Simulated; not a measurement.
**CaIrSi3**

Computed with an electronic-structure code (plane waves, PAW, 420 eV cutoff): PBE, scalar-relativistic, no spin polarisation, 10×10×10 k-mesh, Gaussian smearing of 0.05 eV. The datasets are the program's generated set soft_2.

```
Ca Ir Si
1.0
    -2.10793    2.10793    4.95090
     2.10793   -2.10793    4.95090
     2.10793    2.10793   -4.95090
Ca Ir Si
1 1 3
Cartesian
  0.0000 0.0000 9.9019
  0.0000 0.0000 6.4074
  0.0000 0.0000 4.0460
  2.1079 0.0000 2.5666
  0.0000 2.1079 2.5666
```

The chain of runs began from a structure of the Materials Project database, expanded in volume; all values here are this work's own. Such entries can be computed or ordered models and not known phases.

The cell is relaxed to zero pressure at this level.

The cell has space group I4mm (read at 0.01 Å). In it the stress is 0.01, 0.01, -0.01, 0.00, 0.00, 0.00 GPa and the largest force component 0.003 eV/Å. Each change below starts from this cell, without further relaxation. Stress is in GPa, positive in compression, in the order xx, yy, zz, yz, xz, xy; energies are counted from the cell above and are free energies with the smearing's entropy, which match forces and stress in a metal.

Question: One atom was moved along a Cartesian axis, and these forces appeared. Which atom, and about how far?
```tsv
atom	Fx (eV/Å)	Fy	Fz
Ca1	0.000	0.000	0.090
Ir2	0.000	0.000	-2.066
Si3	0.000	0.000	0.698
Si4	0.000	0.000	0.639
Si5	0.000	0.000	0.639
```

Answer: Atom 2 (Ir) is moved by 0.12 Å along z; the energy changes by 126.9 meV per cell.

Question: What happens when atom 2 (Ir) is moved by 0.20 Å along x?

Answer: The energy changes by 276.8 meV per cell, and the force on it along the shift is -2.865 eV/Å (−F/u = 14.33 eV/Å²). Stress: 2.88, 0.22, 1.44, 0.00, 4.44, 0.00.
```
atom  Fx (eV/Å)     Fy      Fz
 Ca1      0.249  0.000  -0.025
 Ir2     -2.865  0.000  -0.524
 Si3      0.291  0.000   0.020
 Si4      0.041  0.000  -0.046
 Si5      2.284  0.000   0.575
```
In a harmonic crystal the energy would rise by −½F·u = ½ × 14.33 × 0.20² eV = 286.5 meV, close to the run's value; the rest is anharmonic or numerical.

Question: What stress follows from an engineering strain of -2 % in yz, atoms carried along?

Answer: 0.06, 0.06, 0.03, 1.30, 0.00, 0.00 GPa; the energy changes by 7.1 meV per cell.
```tsv
atom	Fx (eV/Å)	Fy	Fz
Ca1	0.000	-0.004	0.000
Ir2	0.000	-0.226	-0.010
Si3	0.000	0.036	0.007
Si4	0.000	0.211	0.006
Si5	0.000	-0.017	-0.003
```
The change of the stress over the strain gives a clamped-atom stiffness of about 65 GPa for this component.
In a harmonic crystal the energy would rise by V(½Cε² − σ₀ε), with σ₀ the stress of the unstrained cell, = 7.2 meV, which matches.

Question: What stress follows from an engineering strain of 3 % in zz, atoms carried along?

Answer: -2.33, -2.33, -5.78, 0.00, 0.00, 0.00 GPa; the energy changes by 49.5 meV per cell.
| atom | Fx (eV/Å) | Fy | Fz |
| --- | --- | --- | --- |
| Ca1 | 0.000 | 0.000 | -0.060 |
| Ir2 | 0.000 | 0.000 | -0.148 |
| Si3 | 0.000 | 0.000 | 0.255 |
| Si4 | 0.000 | 0.000 | -0.023 |
| Si5 | 0.000 | 0.000 | -0.023 |
The change of the stress over the strain gives a clamped-atom stiffness of about 192 GPa for this component, a secant value that lies under the elastic constant in tension and over it in compression, by several per cent for each per cent of strain.
In a harmonic crystal the energy would rise by V(½Cε² − σ₀ε), with σ₀ the stress of the unstrained cell, = 47.8 meV, close to the run's value; the rest has the sign of the anharmonic part, which a secant stiffness overstates.

Question: All atoms and the cell are disturbed at random:
```xyz
5
Lattice="-2.1451 2.1288 5.0122 2.1724 -2.0953 5.0096 2.0994 2.0496 -4.9979" Properties=species:S:1:pos:R:3 pbc="T T T"
Ca   -0.0799    0.1806   10.1240
Ir    0.0155    0.1753    6.3380
Si    0.2090   -0.1505    3.8196
Si    2.0748   -0.0130    3.0042
Si   -0.0360    1.9604    2.5246
```
Give the energy change, the stress and the forces.

Answer: 2171.2 meV per cell; stress 11.14, -2.31, -3.84, 0.09, -6.36, 1.17 GPa.
| atom | Fx (eV/Å) | Fy | Fz |
| --- | --- | --- | --- |
| Ca1 | 0.523 | -0.674 | 0.406 |
| Ir2 | 0.161 | -0.954 | 1.465 |
| Si3 | -5.172 | 0.512 | 3.741 |
| Si4 | 4.466 | 0.634 | -4.887 |
| Si5 | 0.023 | 0.483 | -0.725 |

Question: All atoms and the cell are disturbed at random:
```
CELL_PARAMETERS angstrom
-2.16962 2.11713 4.95207
2.15120 -2.11574 4.94364
2.14076 2.08688 -4.95148
ATOMIC_POSITIONS crystal
Ca 0.04925 0.01353 0.04866
Ir 0.67305 0.67511 0.05274
Si 0.37956 0.43135 0.01490
Si 0.17127 0.74244 0.40433
Si 0.80100 0.21169 0.47936
```
Give the energy change, the stress and the forces.

Answer: 2580.6 meV per cell; stress 7.51, 20.19, 12.11, 15.50, 5.57, -2.92 GPa.
```
atom  Fx (eV/Å)      Fy      Fz
 Ca1      0.112  -0.746   0.266
 Ir2     -2.650  -8.022  -5.791
 Si3     -0.372   1.545   0.996
 Si4     -0.896   8.670   3.831
 Si5      3.807  -1.447   0.697
```

Spin–orbit coupling, which matters for such heavy elements, is left out. The cell is a metal with an odd number of electrons, and spin polarisation wasn't tried.

Time and hardware: 7 timed runs behind this (PBE single point; inputs of 5 atoms) needed 5.2 to 47 s of wall time each (median 16 s), on 4 threads of Arm Neoverse V2. Launch command: `dft run input.yaml --threads 4 --pin off --max-ram 7168MiB --backend cpu --events-out ev --progress --plain --runs-dir out`. The hosts were shared with other jobs. The program was a development build.
